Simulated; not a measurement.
**Formation energy of Ca2Cu6P5**

The computed numbers are results of PBE, scalar-relativistic (no spin polarisation) in a plane-wave PAW code at 420 eV, Γ-centred 8×8×8 mesh, 0.05 eV Gaussian smearing. The datasets are the program's generated set soft_2.

The chain of runs began from a structure of the Materials Project database, expanded in volume; all values here are this work's own. Such entries can be computed or ordered models and not known phases.

It takes space group I4/mmm (No. 139, tetragonal). Conventional cell: a = 4.017 Å, b = 4.017 Å, c = 24.648 Å, α = 90.00°, β = 90.00°, γ = 90.00°. Ca (site symmetry 4mm) is surrounded by 8 P at 3.04 to 3.08 Å and 8 Cu at 3.09 to 3.20 Å. Cu (site symmetry -4m2) has 4 P at 2.39 Å as nearest neighbours. Around Cu (site symmetry 2mm) lie 4 P at 2.38 to 2.41 Å and 1 Cu at 2.65 Å. P (site symmetry 4mm) is surrounded by 1 P at 2.27 Å and 4 Cu at 2.39 Å. P (site symmetry 4/mmm) is surrounded by 8 Cu at 2.41 Å. P (site symmetry 4mm) is surrounded by 1 P at 2.27 Å and 4 Cu at 2.38 Å. (Shells end 15 % past the nearest neighbour.)

The elements were computed in their standard states with the same datasets, cutoff and functional. Total energies depend on the potentials used, so only differences within one code and one set of settings carry meaning.

Energy of the relaxed cell (13 atoms, smearing extrapolated to zero): -47169.415 eV. Elements, in eV/atom: Ca -1816.860, Cu -6625.175, P -755.674.

Task: What is the formation energy?

Result: [-47169.415 − (2 × -1816.860 + 6 × -6625.175 + 5 × -755.674)] / 13 = -0.48 eV/atom, or -47 kJ per mole of atoms.

The value is for 0 K, without zero-point energy. A negative value shows stability against the elements alone, not against other compounds or structures.

With 159 valence electrons in the calculation's cell and no magnetic order, the bands, two electrons each, can't all be full or empty: band theory demands a metal. (Only strong correlation, outside this picture, could make a Mott insulator of it.)

Spin polarisation wasn't tried.

Run time: the PBE single point behind this (13 atoms in its input) needed 34 s of wall time on 8 threads of Intel Xeon 6975P-C (Granite Rapids), with a peak memory of 3 GiB. Command: `dft run input.yaml --threads 8 --pin off --max-ram 14336MiB --backend cpu --events-out ev --progress --plain --runs-dir out`. The host was shared, so the time is rough. The program was a development build.
